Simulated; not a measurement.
This ScAlN2 structure is the end of a relaxation. The cell was found from a structure generator's guess, not taken from experiment.

Theory: DFT PBE, scalar-relativistic, plane waves, PAW. Cutoff 420 eV, Γ-centred mesh, Gaussian smearing, no spin polarisation.

```
CELL_PARAMETERS angstrom
2.93203 -2.87037 0.00000
2.93203 2.87037 0.00000
-1.48474 0.00000 3.24558
ATOMIC_POSITIONS crystal
Sc 0.50000 0.50000 0.50000
Al 0.00000 0.00000 0.50000
N 0.00000 0.50000 0.50000
N 0.50000 0.00000 0.50000
```

The zero of energy is the elements' standard structures at the same level (N₂ as a molecule); no fitted shifts are applied.

Question: Find its symmetry and describe it.

Answer: C2/m (No. 12). Conventional cell: a = 5.864 Å, b = 5.741 Å, c = 3.569 Å, β = 114.6°. Around Sc lie 4 N at 2.05 Å and 4 Al at 2.87–2.93 Å; Al has 4 N at 2.05 Å and 4 Sc at 2.87–2.93 Å; N has 2 Al at 2.05 Å and 2 Sc at 2.05 Å.

Question: How far does it lie from the elements in energy?

Answer: −0.71 eV/atom.

Question: Is it a metal?

Answer: Yes, bands cross the Fermi level on the 12×12×14 mesh, though with few states there, as in a semimetal.

The last run used a 12×12×14 mesh (in the run's order of axes) for its 4-atom cell and Gaussian smearing of 0.10 eV. A structure relaxed within its symmetry needn't be a true minimum. Another cell of ScAlN2 relaxed alike, in I4_1/amd (a Materials Project cell), lies 0.71 eV/atom lower, so this cell isn't the stable form at this level.

Wall-clock times, where recorded: PBE single point (3 runs, 4 atoms), 5.1 to 15 s each; PBE cell relaxation (3 runs, 4 to 8 atoms), 76 s to 6.7 min each. They ran on one thread of Intel Xeon at 2.5 GHz (Skylake/Cascade Lake). Launch command: `dft run input.yaml --threads 1 --pin off --max-ram 2560MiB --backend cpu --events-out ev --progress --plain --runs-dir out`. This isn't a like-for-like benchmark. The hosts were shared, so the times are rough. The program was a development build.
